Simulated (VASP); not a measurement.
BiSI:

```
CELL_PARAMETERS angstrom
8.46000 0.00000 0.00000
0.00000 4.14000 0.00000
0.00000 0.00000 10.15000
ATOMIC_POSITIONS crystal
Bi 0.13000 0.25000 0.87300
Bi 0.87000 0.75000 0.12700
Bi 0.63000 0.25000 0.62700
Bi 0.37000 0.75000 0.37300
S 0.82500 0.25000 0.96000
S 0.17500 0.75000 0.04000
S 0.32500 0.25000 0.54000
S 0.67500 0.75000 0.46000
I 0.48000 0.25000 0.18000
I 0.52000 0.75000 0.82000
I 0.98000 0.25000 0.32000
I 0.02000 0.75000 0.68000
```

- Program: VASP 6.6.1
- Task: relaxation of cell and atoms
- Functional: PBE
- Dispersion: D3(BJ)
- Potentials or basis: VASP PAW PBE potentials, release 64 (Bi_d, S, I)
- Cutoff: 600 eV
- k mesh: 4 × 8 × 4
- Occupations: gaussian, width 0.03 eV
- Spin: no spin polarisation

At the start: pressure 3.1 GPa; volume 29.62 Å³/atom.

How do energy, volume and symmetry change on relaxing?

Over 27 steps the energy falls by 94.9 meV/atom and the volume is 29.84 Å³/atom (+0.7 %); space group Pnma (No. 62, to 0.05 Å).

The path:
| step | energy change (eV) | largest force (eV/Å) | pressure (GPa) | volume (Å³) |
| --- | --- | --- | --- | --- |
| 1 | 0.0000 | 1.4248 | 3.14 | 355.50 |
| 2 | -0.7064 | 0.5143 | -2.33 | 385.65 |
| 3 | -0.7553 | 0.5639 | -1.43 | 378.89 |
| 4 | -0.8883 | 0.3325 | 0.20 | 368.51 |
| 5 | -0.8891 | 0.3284 | 0.07 | 369.22 |
| 6 | -0.9476 | 0.3054 | 0.20 | 367.70 |
| 7 | -1.0008 | 0.3683 | 0.55 | 364.52 |
| 8 | -1.0429 | 0.3008 | -0.05 | 366.94 |
| 9 | -1.0649 | 0.2381 | -0.83 | 370.29 |
| 10 | -1.1024 | 0.1026 | -0.52 | 366.46 |
| 11 | -1.1174 | 0.1231 | -0.15 | 362.28 |
| 12 | -1.1305 | 0.0704 | 0.06 | 359.61 |
| 13 | -1.1323 | 0.0622 | 0.17 | 358.24 |
| 14 | -1.1350 | 0.0497 | -0.10 | 359.25 |
| 15 | -1.1350 | 0.0533 | -0.12 | 359.33 |
| 16 | -1.1368 | 0.0282 | -0.06 | 358.67 |
| 17 | -1.1372 | 0.0258 | -0.01 | 358.16 |
| 18 | -1.1377 | 0.0285 | 0.03 | 357.89 |
| 19 | -1.1378 | 0.0308 | 0.07 | 357.68 |
| 20 | -1.1381 | 0.0243 | 0.01 | 358.00 |
| 21 | -1.1382 | 0.0319 | -0.05 | 358.40 |
| 22 | -1.1386 | 0.0161 | -0.03 | 358.32 |
| 23 | -1.1388 | 0.0149 | -0.02 | 358.26 |
| 24 | -1.1387 | 0.0296 | 0.03 | 358.14 |
| 25 | -1.1388 | 0.0182 | 0.00 | 358.22 |
| 26 | -1.1391 | 0.0138 | 0.01 | 358.16 |
| 27 | -1.1392 | 0.0069 | 0.02 | 358.05 |

Final structure:
```yaml
crystal:
  lattice:
    - [8.45381, 0.00000, 0.00000]
    - [0.00000, 4.15565, 0.00000]
    - [0.00000, 0.00000, 10.19196]
  atoms:
    - { symbol: Bi, position: [0.13776, 0.25000, 0.87740] }
    - { symbol: Bi, position: [0.86224, 0.75000, 0.12260] }
    - { symbol: Bi, position: [0.63776, 0.25000, 0.62260] }
    - { symbol: Bi, position: [0.36224, 0.75000, 0.37740] }
    - { symbol: S, position: [0.83918, 0.25000, 0.94725] }
    - { symbol: S, position: [0.16082, 0.75000, 0.05275] }
    - { symbol: S, position: [0.33918, 0.25000, 0.55275] }
    - { symbol: S, position: [0.66082, 0.75000, 0.44725] }
    - { symbol: I, position: [0.50753, 0.25000, 0.16846] }
    - { symbol: I, position: [0.49247, 0.75000, 0.83154] }
    - { symbol: I, position: [0.00753, 0.25000, 0.33154] }
    - { symbol: I, position: [0.99247, 0.75000, 0.66846] }
```

Time and hardware: the PBE+D3(BJ) cell relaxation behind this (12 atoms in its input) took 1.9 h (wall time) on 4 MPI ranks of Intel Xeon Platinum 8259CL (Skylake/Cascade Lake). Launch command: `mpirun -np 4 vasp_std > vasp.out`. The host was shared with other jobs, which can slow a run.
